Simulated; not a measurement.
C3N4:

```xyz
7
Lattice="3.4568 0.0000 0.0000 0.0000 3.4568 0.0000 0.0000 0.0000 3.4568" Properties=species:S:1:pos:R:3 pbc="T T T"
N     2.6075    0.8493    0.8493
N     0.8493    2.6075    0.8493
N     2.6075    2.6075    2.6075
N     0.8493    0.8493    2.6075
C     0.0000    1.7284    0.0000
C     1.7284    0.0000    0.0000
C     0.0000    0.0000    1.7284
```

The cell comes from a database or a generator and needn't be the stable form of this composition.

* Program: an electronic-structure code
* Task: single point
* Functional: PBE
* Potentials or basis: built-in PAW
* Cutoff: 420 eV (not typed: the program's choice for these potentials)
* k mesh: 8 × 8 × 8
* Occupations: fermi-dirac, width 0.05 eV
* Spin: no spin polarisation

On this cell: pressure -0.9 GPa; largest force 0.007 eV/Å; band gap on the k mesh 2.51 eV, direct.

The same run follows on a disturbed copy (atoms moved at random, drawn with an rms of 0.05 Å):

```
CELL_PARAMETERS angstrom
3.45676 0.00000 0.00000
0.00000 3.45676 0.00000
0.00000 0.00000 3.45676
ATOMIC_POSITIONS crystal
N 0.74536 0.23093 0.23709
N 0.23413 0.75687 0.24881
N 0.74137 0.74476 0.76485
N 0.25081 0.26073 0.75220
C 0.99932 0.48824 0.99616
C 0.50165 0.99214 0.99863
C 0.00431 0.99949 0.50450
```

What changes?

The energy moves by +40.1 meV/atom; pressure 0.5 GPa; largest force 2.502 eV/Å; band gap on the k mesh 2.16 eV, direct.

Forces on the atoms (eV/Å):
```
N    1.270  1.176  1.153
N    0.918 -0.448 -0.483
N    1.762  0.347 -1.741
N   -0.690 -2.171 -0.427
C   -1.146  1.196  1.201
C   -0.720  0.151  0.937
C   -1.393 -0.252 -0.641
```

Stress tensor (GPa, compression positive):
```
-1.69 -4.21  1.02
-4.21 -0.29  2.81
 1.02  2.81  3.40
```

A k mesh can miss the band edges.

Of two timed runs behind this (PBE single point; inputs of 7 atoms), the shorter needed 1.3 s of wall time and the longer 5.8 s, on 4 threads of Arm Neoverse V1. Launch command: `dft run input.yaml --threads 4 --pin off --max-ram 10240MiB --backend cpu --events-out ev --progress --plain --runs-dir out`. The hosts were shared, so the times are rough. The program was a development build.
